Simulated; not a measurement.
# Energy, volume and coordination in TaSb2

All numbers below come from an electronic-structure code, DFT PBE, scalar-relativistic, plane waves, PAW. Settings: cutoff 420 eV, Γ-centred meshes spaced at most about 0.3 Å⁻¹, and about 0.25 Å⁻¹ or finer for metals (2π included), Gaussian smearing. No spin polarisation.

Temperature and zero-point effects are left out. Rows are sorted by volume; energies count from the lowest form computed. Coordination counts Sb atoms around Ta (those within 1.25 times the shortest such distance or 1.15 times the sum of covalent radii, 1.27 where that leaves under three; a plus sign parts nearer from farther groups). The table shows 5 of 7 forms computed.

```tsv
row	form	source	atoms	coordination	V (Å³/atom)	gap on mesh (eV)	ΔE (meV/atom)
1	I4/mmm	invented	3	Ta 8+2	22.5	0	?
2	C2/m	Materials Project	6	Ta 8	23.0	0	0
3	P6/mmm	invented	3	Ta 12	23.1	0	835
4	I4_1/amd	invented	6	Ta 6	24.3	0	392
5	R3m	invented	3	Ta 6	25.9	0	256
```

The cell of row 1:

```
Ta Sb
1.0
    -1.79920    1.79920    5.20308
     1.79920   -1.79920    5.20308
     1.79920    1.79920   -5.20308
Ta Sb
1 2
Direct
  0.00000 0.00000 0.00000
  0.64572 0.64572 0.00000
  0.35428 0.35428 0.00000
```

Question: How far above the lowest form does the open row lie?

Answer: 292 meV/atom, which puts it above row 5 and below row 4. Counting Sb atoms around Ta, row 1 has Ta 8+2 and the lowest form (row 2) has Ta 8. Row 1 and the lowest form (row 2) both hold Sb–Sb pairs.

Materials Project cells can be hypothetical, and an observed structure of this formula, if there is one, may be missing.

No dispersion correction is applied, so the spacing and binding between layers, chains or molecules are poorly described (R3m), and this can change margins and order among such cells. These runs have no spin–orbit coupling, which can matter for Sb and Ta. Cells relaxed within their symmetry can be saddle points. Some types were kept out of the candidates beforehand, so the set may lack a known form.
